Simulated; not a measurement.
# Al2O3 (Cmc2_1): notebook

Aim: see how the results for Al2O3 move with the level of theory and the settings. Levels: r2SCAN+rVV10, PBE. Tasks: relaxation of cell and atoms, single point.

Program: an electronic-structure code. These are calculated values, not measurements. Logs are shortened: lines on timing, memory, paths and dates and some standing lists are left out, and cuts for length are marked.

**1. Starting point**

It takes space group Cmc2_1 (No. 36, orthorhombic). The conventional cell has a = 9.671 Å, b = 5.504 Å, c = 4.925 Å, α = 90.00°, β = 90.00°, γ = 90.00°. Around Al (site symmetry 1) lie 4 O at 1.68 to 1.80 Å. O (site symmetry m) is surrounded by 2 Al at 1.68 Å. Around O (site symmetry 1) lie 3 Al at 1.78 to 1.80 Å.

Measurements of this composition are mostly on another form, of space group No. 167.

**2. Relaxation of cell and atoms, r2SCAN+rVV10**

Contents of input.yaml:

```yaml
crystal:
  lattice:
    - [4.83555843, -2.75216853, 0.0]
    - [4.83555843, 2.75216853, 0.0]
    - [0.0, 0.0, 4.92453293]
  atoms:
    - { symbol: Al, position: [0.00767102, 0.32863678, 0.93177223] }
    - { symbol: Al, position: [0.67136322, 0.99232898, 0.93177223] }
    - { symbol: Al, position: [0.32863678, 0.00767102, 0.43177223] }
    - { symbol: Al, position: [0.99232898, 0.67136322, 0.43177223] }
    - { symbol: O, position: [0.21910179, 0.78089821, 0.4891512] }
    - { symbol: O, position: [0.10106287, 0.34116399, 0.58752217] }
    - { symbol: O, position: [0.65883601, 0.89893713, 0.58752217] }
    - { symbol: O, position: [0.34116399, 0.10106287, 0.08752217] }
    - { symbol: O, position: [0.89893713, 0.65883601, 0.08752217] }
    - { symbol: O, position: [0.78089821, 0.21910179, 0.9891512] }
hamiltonian:
  xc: r2scan
  pseudopotentials: { kind: paw }
  dispersion: rvv10
kpoints:
  mp_grid: { grid: [6, 6, 6] }
scf:
  occupations: { method: fermi_dirac, width: 0.05 }
output:
  forces: true
  stress: true
  eigenvalues: true
relax:
  f_tol: 0.01
  max_steps: 40
  cell: { stress_tol: 0.05 }
```

Potentials or basis: built-in PAW.

Command:

```console
> dft run input.yaml --threads 4 --pin off --max-ram 11264MiB --backend cpu --events-out ev --progress --plain --runs-dir out
```

What it wrote:

```text
Warning: RAYON_NUM_THREADS=4 ignored (pool sized by the plan → 4); use --threads N
Engine: dft, aarch64-unknown-linux-gnu
Pseudopotentials: kind: paw
Pseudopotential: Al, paw, valence charge 3, recommended cutoff 500 eV (meta_gga), Al.paw
Pseudopotential: O, paw, valence charge 6, recommended cutoff 500 eV (meta_gga), O.paw
Functional definition: r2SCAN+rVV10
  parameter k0 = 0.174
  parameter k1 = 0.065
  parameter a1 = 4.9479
  exchange = r2scan_x(k0 = k0, k1 = k1, a1 = a1)
  correlation = r2scan_c + rvv10(11.95, 0.0093)
Crystal: 10 atoms, lattice volume = 131.074 Å³
Basis set: ecut = 500 eV, 3315 PW (Γ), exchange–correlation on 192×192×180 points (64 copies of the dense FFT grid, shifted against one another)
Bands: 34, of which v1, the nominal top of the filled ones, is band 24 counted from 1 (23 counted from 0)
Symmetry: 4 space group operations
Space group: Cmc21 (ITA 36), of the structure as read, at distance tolerance 5.1e-5 Å
k-points: 52 of 216 (time reversal used)
Non-local potential: Al, projectors of the file, l = 0: 2, l = 1: 2, l = 2: 1
Non-local potential: O, projectors of the file, l = 0: 2, l = 1: 2, l = 2: 1
PAW form: soft (Blöchl's): semilocal exchange-correlation on the pseudo side does not see the compensation charge
rVV10 density: all electrons in the spheres
PAW frozen core: Al, regenerated for the run's functional (the file was generated under x = pbe(κ = 0.804, μ = 0.2195149727645171), c = pbe(β = 0.06672455060314922))
PAW frozen core: O, regenerated for the run's functional (the file was generated under x = pbe(κ = 0.804, μ = 0.2195149727645171), c = pbe(β = 0.06672455060314922))
PAW one-centre angular grid: Al, 302 points (default); XC on 160 Gauss nodes
PAW one-centre angular grid: O, 302 points (default); XC on 160 Gauss nodes
Initial density: superposition of atomic densities (neutral atoms: chi_scale 0, normalization atom), corrected by the library's trained network
Initial wavefunctions: pseudopotential atomic-orbital guess
Functional: x = r2scan, c = r2scan + rvv10(b = 11.95, C = 0.0093); τ floored in thin density (d = 2e-4 eV/Å³)
SCF iter   1: F=—  HF=-5585.793325 eV  |F-HF|=—  |Δ(HF+E_count)|=         —  Δρ=5.45e-3  dr2=3.86e-2  dr2_τ=6.09e-1  ethr=1.77e-3  ⟨swp⟩=6.7  Hψ=9032  notcnv=0  defer=42
preconditioner: auto → Resta (q_TF=auto, 2.308 Å⁻¹)  ε∞=2.8  [insulator: Δε(μ)=4.969 eV  Ē_g=16.680 eV  σ=0.050 eV  W_gap=1.00  n_scr=26 (ndim 8)  ℏωp=22.5 eV  f_vac=0.123  D(μ)=0.00/eV (n_scr^D=0)  ε∞_Penn≈2.8]
SCF iter   2: F=—  HF=-5586.090216 eV  |F-HF|=—  |Δ(HF+E_count)|=   2.97e-1  Δρ=3.87e-3  dr2=1.24e-2  dr2_τ=1.20e-3  ethr=8.03e-5  ⟨swp⟩=3.0  Hψ=4185  notcnv=0  defer=141
SCF iter   3: F=—  HF=-5586.088023 eV  |F-HF|=—  |Δ(HF+E_count)|=   2.19e-3  Δρ=1.10e-3  dr2=1.57e-3  dr2_τ=3.03e-4  ethr=2.58e-5  ⟨swp⟩=3.0  Hψ=3034  notcnv=0  defer=141
SCF iter   4: F=—  HF=-5586.087721 eV  |F-HF|=—  |Δ(HF+E_count)|=   3.02e-4  Δρ=4.70e-4  dr2=2.08e-4  dr2_τ=3.64e-5  ethr=3.26e-6  ⟨swp⟩=2.0  Hψ=2667  notcnv=0  defer=141
SCF iter   5: F=—  HF=-5586.087695 eV  |F-HF|=—  |Δ(HF+E_count)|=   2.60e-5  Δρ=1.15e-4  dr2=2.57e-5  dr2_τ=1.35e-6  ethr=4.34e-7  ⟨swp⟩=2.0  Hψ=2661  notcnv=0  defer=141
SCF iter   6: F=—  HF=-5586.087771 eV  |F-HF|=—  |Δ(HF+E_count)|=   7.62e-5  Δρ=4.95e-5  dr2=3.98e-6  dr2_τ=1.55e-7  ethr=5.36e-8  ⟨swp⟩=2.1  Hψ=2537  notcnv=0  defer=141
SCF iter   7: F=—  HF=-5586.087771 eV  |F-HF|=—  |Δ(HF+E_count)|=   1.54e-7  Δρ=1.05e-5  dr2=1.76e-7  dr2_τ=8.29e-9  ethr=8.30e-9  ⟨swp⟩=2.4  Hψ=2813  notcnv=0  defer=141
SCF iter   8: F=-5586.087771 eV  HF=-5586.087771 eV  |F-HF|=9.32e-10  |Δ(HF+E_count)|=   8.06e-9  Δρ=2.30e-6  dr2=7.39e-9  dr2_τ=1.50e-10  ethr=2.08e-10  ⟨swp⟩=10.7  Hψ=7533  notcnv=0
SCF 1 converged in 8 iterations: F = -5586.087771 eV  dr2 = 7.39e-9
relax step   1: F+E_penalty+E_count = -5586.08777131 eV  Δ(F+E_penalty+E_count) = +0.000e0 eV  max|allowed force component| = 5.784e-2 eV/Å  Δτ_max = 0.0000 Å  P = -0.380 GPa  Ω = 131.074 Å³  (8 SCF iters, dr2 threshold 1.00e-7 eV, accepted)
Crystal: 10 atoms, lattice volume = 130.797 Å³
Basis set: ecut = 500 eV, 3311 PW (Γ), exchange–correlation on 192×192×180 points (64 copies of the dense FFT grid, shifted against one another)
rVV10 density: all electrons in the spheres
Initial density: handed on by an earlier stage of this run
Initial wavefunctions: those handed on with the density
iter 1 solved again at ethr=9.28e-7 eV; its pass at ethr=3.10e-3 eV (dr2=4.45e-4 eV) is discarded
SCF iter   1: F=—  HF=-5586.089098 eV  |F-HF|=—  |Δ(HF+E_count)|=         —  Δρ=6.31e-4  dr2=4.76e-4  dr2_τ=6.09e-3  ethr=9.28e-7  ⟨swp⟩=2.5  Hψ=7965  notcnv=0
preconditioner: auto → Resta (q_TF=auto, 2.309 Å⁻¹)  ε∞=2.8  [insulator: Δε(μ)=4.905 eV  Ē_g=16.573 eV  σ=0.050 eV  W_gap=1.00  n_scr=26 (ndim 8)  ℏωp=22.5 eV  f_vac=0.118  D(μ)=0.00/eV (n_scr^D=0)  ε∞_Penn≈2.8]
[... 52 lines left out ...]
SCF iter   2: F=—  HF=-5586.090416 eV  |F-HF|=—  |Δ(HF+E_count)|=   6.62e-5  Δρ=1.16e-5  dr2=1.61e-8  dr2_τ=3.99e-8  ethr=1.36e-10  ⟨swp⟩=2.0  Hψ=2896  notcnv=0
SCF iter   3: F=—  HF=-5586.090416 eV  |F-HF|=—  |Δ(HF+E_count)|=   3.60e-8  Δρ=2.06e-6  dr2=1.47e-9  dr2_τ=9.93e-10  ethr=3.35e-11  ⟨swp⟩=2.0  Hψ=2765  notcnv=0
SCF iter   4: F=-5586.090416 eV  HF=-5586.090416 eV  |F-HF|=9.09e-12  |Δ(HF+E_count)|=  3.94e-10  Δρ=1.61e-7  dr2=3.09e-11  dr2_τ=5.68e-12  ethr=1.00e-12  ⟨swp⟩=4.2  Hψ=7901  notcnv=0
SCF 6 converged in 4 iterations: F = -5586.090416 eV  dr2 = 3.09e-11
relax step   6: F+E_penalty+E_count = -5586.09041620 eV  Δ(F+E_penalty+E_count) = +3.654e-4 eV  max|allowed force component| = 7.214e-3 eV/Å  Δτ_max = 0.0000 Å  P = +0.017 GPa  Ω = 130.085 Å³  stress off target by 2.59e-2 GPa  SCF on the basis re-selected at this cell (its energy is not comparable with the rows above)  (4 SCF iters)
basis re-selected at this cell: Δ(F+E_penalty+E_count) = +3.654e-4 eV, ΔP = +0.004 GPa vs the last step (what re-selecting the basis moved, of the pressure what is left beyond the Pulay correction that the steps carried, after the strain that the cell walked since its last selection, with what the two solves' SCF thresholds leave and, on support functions, any second-order correction that the steps lacked; it is no measure of the basis error at this ecutwfc). This SCF's stress stands 2.59e-2 GPa from its target on what of the cell is left free (relax.cell.stress_tol is 5.00e-2 GPa) and its largest allowed force component is 7.21e-3 eV/Å (relax.f_tol is 1.00e-2 eV/Å): within both
SCF converged after 4 iterations
Free energy (F): -5586.090416 eV
Harris-Foulkes:  -5586.090416 eV  (|F-HF|=9.09e-12)
Internal energy: -5586.090416 eV  (E = F + TS)
E sigma→0 (E₀):  -5586.090416 eV
Fermi energy:    4.862965 eV
--- Per-component energies (eV) ---
  E_band       = -207.311993
  E_kinetic    = 1178.585451
  E_local      = -2940.829304  (includes V_loc(G=0)·N_el)
  E_nonlocal   = 322.659977
  E_hartree    = 1098.143152
  E_xc         = -591.259840
  E_vxc        = -770.352565  (∫ρ·V_xc dr)
  E_paw        = -2858.191470  (= ΣΔE_a)
  E_vpaw       = -242.264942  (= ΣTr[D̂ρ^β])
  E_aug_tail   = 0.004710  (compensation charges beyond the density's cutoff)
  E_vtau       = 48.598299  (kinetic-family band-sum trace: ∫τ·v_τ [+ j·A + Jᵃ·Aᵃ] dr)
  E_ewald      = -1794.771014
  E_core_change = -0.432078  (= ΣΔE_core)
  E_smearing   = -0.000000  (= −TS)
  E_closure    = -0.000000  (closes the sum)
  Σ components = -5586.090416   (vs F -5586.090416, Δ=0.00e0)
--- Forces (eV/Å), atoms counted from 1 ---
  atom   1  Al    -0.00659696    -0.00481068     0.00413838
  atom   2  Al     0.00659696    -0.00481068     0.00413838
  atom   3  Al    -0.00659696     0.00481068     0.00413838
  atom   4  Al     0.00659696     0.00481068     0.00413838
  atom   5  O      0.00000000    -0.00721434    -0.00186721
  atom   6  O      0.00583416     0.00142486    -0.00320402
  atom   7  O     -0.00583416     0.00142486    -0.00320402
  atom   8  O      0.00583416    -0.00142486    -0.00320402
  atom   9  O     -0.00583416    -0.00142486    -0.00320402
  atom  10  O      0.00000000     0.00721434    -0.00186721
  max |Σ_I F_I| component: 3.02e-6 eV/Å
--- Stress (GPa, compression-positive) ---
        0.025945       0.000000       0.000000
        0.000000       0.006654       0.000000
        0.000000       0.000000       0.017769
  P = ⅓ Tr σ = 0.0168 GPa (0.168 kbar)
--- Band table (eV; the first three rows and the last of 52) ---
  k-point 0: bands = ["-17.2755", "-16.1661", "-16.1370", "-16.0228", "-14.4441", "-14.4113", "-3.8294", "-3.5174", "-3.5071", "-2.2742", "-1.9096", "-1.7785", "-0.8087", "-0.8060", "-0.6194", "-0.2268", "0.6003", "0.6369", "0.7730", "0.8899", "1.4570", "1.8344", "2.2382", "2.3120", "7.2371", "11.7164", "12.0249", "12.2724", "12.2951", "12.6180", "13.1086", "13.3395", "13.4230", "13.6273"]
  k-point 1: bands = ["-17.2093", "-16.2265", "-16.1541", "-16.0298", "-14.4400", "-14.4105", "-3.7102", "-3.6642", "-3.6100", "-2.1647", "-1.7393", "-1.6300", "-0.8859", "-0.7165", "-0.6596", "-0.4297", "0.6256", "0.6326", "0.7003", "0.7621", "1.5644", "1.8195", "2.2249", "2.2813", "7.6221", "11.8079", "11.8830", "11.9952", "12.0537", "12.8342", "12.8589", "12.9784", "13.4027", "13.6890"]
  k-point 2: bands = ["-17.0227", "-16.4588", "-16.1229", "-16.0511", "-14.4295", "-14.4114", "-3.9804", "-3.9320", "-3.0033", "-1.9035", "-1.6796", "-1.3207", "-1.0704", "-1.0198", "-0.7833", "-0.4515", "0.5790", "0.5820", "0.6436", "0.6718", "1.7549", "1.8341", "2.1962", "2.2086", "8.5606", "10.8728", "11.5845", "11.8765", "11.9915", "12.4524", "12.5425", "13.1852", "13.5235", "14.0628"]
  k-point 51: bands = ["-16.6958", "-16.6958", "-16.1010", "-16.1010", "-14.5000", "-14.5000", "-3.7350", "-3.7350", "-2.4185", "-2.4185", "-1.3012", "-1.3012", "-0.9775", "-0.9775", "-0.6746", "-0.6746", "-0.0610", "-0.0610", "0.9513", "0.9513", "1.5912", "1.5912", "2.0493", "2.0493", "10.8286", "10.8286", "11.0572", "11.0572", "11.7331", "11.7331", "13.1476", "13.1476", "14.2056", "14.2056"]
--- Relaxed structure (5 steps of the walk, 5 accepted, 1 SCFs on fresh bases) ---
  F+E_penalty+E_count = -5586.09041620 eV   max|allowed force component| = 7.214e-3 eV/Å   (the final SCF, on the basis selected at the relaxed cell)
  cell:  # Å, volume = 130.0848 Å³
    - [4.829870456170435, -2.7421964726564427, 0.0]
    - [4.829870456170435, 2.7421964726564427, 0.0]
    - [0.0, 0.0, 4.910914291378017]
  atoms:
    - { symbol: Al, position: [0.005261168450629572, 0.3296391074618766, 0.9311998198467178] }
    - { symbol: Al, position: [0.6703608925381237, 0.9947388315493706, 0.9311998198467178] }
    - { symbol: Al, position: [0.3296391074618766, 0.005261168450629572, 0.4311998198467181] }
    - { symbol: Al, position: [0.9947388315493706, 0.6703608925381237, 0.4311998198467181] }
    - { symbol: O, position: [0.22393100788244213, 0.7760689921175579, 0.49349062354789575] }
    - { symbol: O, position: [0.09898451008066693, 0.33990516735404736, 0.5859248683793341] }
    - { symbol: O, position: [0.6600948326459526, 0.9010154899193332, 0.5859248683793341] }
    - { symbol: O, position: [0.33990516735404736, 0.09898451008066693, 0.08592486837933415] }
    - { symbol: O, position: [0.9010154899193332, 0.6600948326459526, 0.08592486837933415] }
    - { symbol: O, position: [0.7760689921175579, 0.22393100788244213, 0.9934906235478957] }
```

It took 69 s on 4 threads of Arm Neoverse V2, shared host; peak memory 0.9 GiB.

What came out:

```yaml
Free_energy: -5586.0904 eV
Relaxed_volume: 13.01 Å³/atom
Relaxed_cell: a = 5.554 Å, b = 5.554 Å, c = 4.911 Å, α = 90.00°, β = 90.00°, γ = 59.17°
Space_group_after_relaxing_to_0.05_Å: Cmc2_1 (No. 36)
Energy_gained_by_relaxing: 0.3 meV/atom
Ionic_steps: 6
Pressure_after_relaxing: 0.0 GPa
Largest_force_after_relaxing: 0.009 eV/Å
Band_gap_on_the_k_mesh: 4.93 eV, direct
```

Forces in eV/Å, atoms in the order of the input:
```
Al  -0.007 -0.005  0.004
Al   0.007 -0.005  0.004
Al  -0.007  0.005  0.004
Al   0.007  0.005  0.004
O    0.000 -0.007 -0.002
O    0.006  0.001 -0.003
O   -0.006  0.001 -0.003
O    0.006 -0.001 -0.003
O   -0.006 -0.001 -0.003
O    0.000  0.007 -0.002
```

The path:
| step | energy change (eV) | largest force (eV/Å) | volume (Å³) |
| --- | --- | --- | --- |
| 1 | 0.0000 | 0.0619 | 131.07 |
| 2 | -0.0012 | 0.0334 | 130.80 |
| 3 | -0.0026 | 0.0298 | 130.27 |
| 4 | -0.0027 | 0.0280 | 130.08 |
| 5 | -0.0030 | 0.0091 | 130.08 |
| 6 | -0.0026 | 0.0092 | 130.08 |

Final structure:
```
CELL_PARAMETERS angstrom
4.82987 -2.74220 0.00000
4.82987 2.74220 0.00000
0.00000 0.00000 4.91091
ATOMIC_POSITIONS crystal
Al 0.00526 0.32964 0.93120
Al 0.67036 0.99474 0.93120
Al 0.32964 0.00526 0.43120
Al 0.99474 0.67036 0.43120
O 0.22393 0.77607 0.49349
O 0.09898 0.33991 0.58592
O 0.66009 0.90102 0.58592
O 0.33991 0.09898 0.08592
O 0.90102 0.66009 0.08592
O 0.77607 0.22393 0.99349
```

Caveat: the plane-wave basis is chosen anew once the cell has moved, so the energies of steps on either side of that aren't comparable; the PAW data sets come from PBE, with cores solved anew for the run's functional, which leaves a small shift of forces and pressure. r2SCAN opens gaps a little over a GGA but as a rule still falls short of measured ones.

(Part 1 of 2 ends here.)
